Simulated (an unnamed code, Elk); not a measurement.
Files that Elk wrote for ThP, in atomic units. Level of theory: Elk 11.2.3 with local patches, DFT, PBE, all-electron APW+lo, Dirac cores, scalar-relativistic bands.

```
CELL_PARAMETERS angstrom
0.00000 2.91350 2.91350
2.91350 0.00000 2.91350
2.91350 2.91350 0.00000
ATOMIC_POSITIONS crystal
Th 0.00000 0.00000 0.00000
P 0.50000 0.50000 0.50000
```

The cell is COD entry 2300553, as deposited and not checked against the literature; nothing was relaxed.

Sampling and basis: a Γ-centred 9×9×9 k mesh, Fermi–Dirac smearing of 0.0816 eV, R·Kmax = 8 on the mean sphere radius, lmax = 10, no spin polarisation; local orbitals for empty d or f shells were added to the species files; the unnamed code's LAPW agrees with Elk's plain run of this crystal in finding no gap (where the two part, Elk's levels and gaps are left out).

EVALCORE.OUT

```
Species :    1 (Th), atom :    1
 n =  1, l =  0, k =  1 :   -4035.125175    
 n =  2, l =  0, k =  1 :   -746.8997110    
 n =  2, l =  1, k =  1 :   -719.4967905    
 n =  2, l =  1, k =  2 :   -593.2626955    
 n =  3, l =  0, k =  1 :   -186.6779349    
 n =  3, l =  1, k =  1 :   -174.2723771    
 n =  3, l =  1, k =  2 :   -145.3569153    
 n =  3, l =  2, k =  2 :   -125.6298774    
 n =  3, l =  2, k =  3 :   -119.6999529    
 n =  4, l =  0, k =  1 :   -46.45402772    
 n =  4, l =  1, k =  1 :   -40.91089387    
 n =  4, l =  1, k =  2 :   -33.45869104    
 n =  4, l =  2, k =  2 :   -24.60531678    
 n =  4, l =  2, k =  3 :   -23.22775460    
 n =  4, l =  3, k =  3 :   -11.61586171    
 n =  4, l =  3, k =  4 :   -11.26464418    
 n =  5, l =  0, k =  1 :   -9.730022996    
 n =  5, l =  1, k =  1 :   -7.623121683    
 n =  5, l =  1, k =  2 :   -5.916780001    
Species :    2 (P), atom :    1
 n =  1, l =  0, k =  1 :   -75.95453377    
 n =  2, l =  0, k =  1 :   -5.772376941    
 n =  2, l =  1, k =  1 :   -3.974765089    
 n =  2, l =  1, k =  2 :   -3.941121009
```

LINENGY.OUT

```
Species : 1 (Th), atom : 1
 APW functions :
  l = 0, energy derivative = 0 :   0.1500000000    
  l = 1, energy derivative = 0 :   0.1500000000    
  l = 2, energy derivative = 0 :   0.1500000000    
  l = 3, energy derivative = 0 :   0.1500000000    
  l = 4, energy derivative = 0 :   0.1500000000    
  l = 5, energy derivative = 0 :   0.1500000000    
  l = 6, energy derivative = 0 :   0.1500000000    
  l = 7, energy derivative = 0 :   0.1500000000    
  l = 8, energy derivative = 0 :   0.1500000000    
  l = 9, energy derivative = 0 :   0.1500000000    
  l = 10, energy derivative = 0 :   0.1500000000    
 local-orbital functions :
  l.o. = 1, l = 0, energy derivative = 0 :   0.1500000000    
  l.o. = 1, l = 0, energy derivative = 1 :   0.1500000000    
  l.o. = 2, l = 1, energy derivative = 0 :   0.1500000000    
  l.o. = 2, l = 1, energy derivative = 1 :   0.1500000000    
  l.o. = 3, l = 2, energy derivative = 0 :   0.1500000000    
  l.o. = 3, l = 2, energy derivative = 1 :   0.1500000000    
  l.o. = 4, l = 2, energy derivative = 0 :   0.1500000000    
  l.o. = 4, l = 2, energy derivative = 0 :   -2.686732197    
  l.o. = 5, l = 0, energy derivative = 0 :   0.1500000000    
  l.o. = 5, l = 0, energy derivative = 0 :   -1.058444486    
  l.o. = 6, l = 1, energy derivative = 0 :   0.1500000000    
  l.o. = 6, l = 1, energy derivative = 0 :  -0.2133922719    
  l.o. = 7, l = 3, energy derivative = 0 :   0.5000000000    
  l.o. = 7, l = 3, energy derivative = 1 :   0.5000000000    
Species : 2 (P), atom : 1
 APW functions :
  l = 0, energy derivative = 0 :   0.1500000000    
  l = 1, energy derivative = 0 :   0.1500000000    
  l = 2, energy derivative = 0 :   0.1500000000    
  l = 3, energy derivative = 0 :   0.1500000000    
  l = 4, energy derivative = 0 :   0.1500000000    
  l = 5, energy derivative = 0 :   0.1500000000    
  l = 6, energy derivative = 0 :   0.1500000000    
  l = 7, energy derivative = 0 :   0.1500000000    
  l = 8, energy derivative = 0 :   0.1500000000    
  l = 9, energy derivative = 0 :   0.1500000000    
  l = 10, energy derivative = 0 :   0.1500000000    
 local-orbital functions :
  l.o. = 1, l = 0, energy derivative = 0 :   0.1500000000    
  l.o. = 1, l = 0, energy derivative = 1 :   0.1500000000    
  l.o. = 2, l = 1, energy derivative = 0 :   0.1500000000    
  l.o. = 2, l = 1, energy derivative = 1 :   0.1500000000    
  l.o. = 3, l = 0, energy derivative = 0 :   0.1500000000    
  l.o. = 3, l = 0, energy derivative = 0 :   0.3726906645    
  l.o. = 4, l = 2, energy derivative = 0 :   0.3000000000    
  l.o. = 4, l = 2, energy derivative = 1 :   0.3000000000    
  l.o. = 5, l = 2, energy derivative = 0 :   0.3000000000    
  l.o. = 5, l = 2, energy derivative = 1 :   0.3000000000    
  l.o. = 5, l = 2, energy derivative = 2 :   0.3000000000
```

Question: The reference level, the Fermi level, lies at 0.39225 Ha. How far below it, in eV, is the 3s level of the first atom?

Answer: 5090.4 eV.

Wall times with 2 atoms in the input: unnamed code, 47 s on one thread (processor not recorded). The unnamed code was a development build.
